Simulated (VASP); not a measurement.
Wanted: the native input for a VASP 6.6.1 run.

```yaml
Task: single point
Functional: PBEsol
Potentials_or_basis: VASP PAW PBE potentials, release 64 (Cu, O)
Cutoff: 520 eV
k_mesh: 9 × 9 × 5
Occupations: fermi-dirac, width 0.05 eV
Spin: no spin polarisation
Ladder: free
Further_INCAR_settings: ALGO = Normal; EDIFF = 1e-07; NBANDS = 25
```

The structure of CuO lies in POSCAR:

```
CuO
1.0
    1.9909680000     -2.1535500000      0.0000000000
    1.9909680000      2.1535500000      0.0000000000
    0.0000000000      0.0000000000      5.1559280000
Cu O
2 2
Direct
    0.5013910000     -0.0079200000     -0.0030990000
   -0.0018270000      0.4886990000      0.4935820000
    0.4942690000      0.5071840000      0.2521270000
    0.5085040000      0.5004420000      0.7413450000
```

The cell comes from a database or a generator and needn't be the stable form of this composition.

The cell isn't the ideal one: atoms moved at random, drawn with an rms of 0.05 Å.

These files were run (other wordings do the same):

INCAR

```
PREC     = Accurate       # precision mode
ENCUT    = 520            # plane-wave cutoff, eV
EDIFF    = 1E-7           # SCF threshold, eV
ISMEAR   = -1             # smearing method
SIGMA    = 0.05           # smearing width, eV
LREAL    = F              # projectors in reciprocal space
LASPH    = T              # aspherical terms in the spheres
NELM     = 60             # most SCF steps
ALGO     = Normal         # electronic algorithm
ISIF     = 2              # what is computed and relaxed
LWAVE    = F              # write WAVECAR
LCHARG   = F              # write CHGCAR
GGA      = PS             # functional
NBANDS   = 25             # bands
```

KPOINTS

```
regular mesh
0
Gamma
  9 9 5
```

Potentials or basis: VASP PAW PBE potentials, release 64 (Cu, O).

Run with:

```bash
$ cat potpaw_PBE.64/Cu/POTCAR potpaw_PBE.64/O/POTCAR > POTCAR
$ mpirun -np 1 vasp_std > vasp.out
```

Results of the run:

| Quantity | Value |
| --- | --- |
| Pressure | -5.1 GPa |
| Largest force | 0.623 eV/Å |
| Band gap on the k mesh | none (metal or under the smearing width) |

Caveat: the PAW data sets were made with another functional, which shifts forces and pressure a little; the run has no spin polarisation; semilocal functionals often make such compounds metallic where correlation or magnetic order opens a gap, which also shifts bond lengths.

Wall time 97 s on 1 thread of Intel(R) Xeon(R) 6975P-C (Granite Rapids) (shared host), peak memory 0.3 GiB.
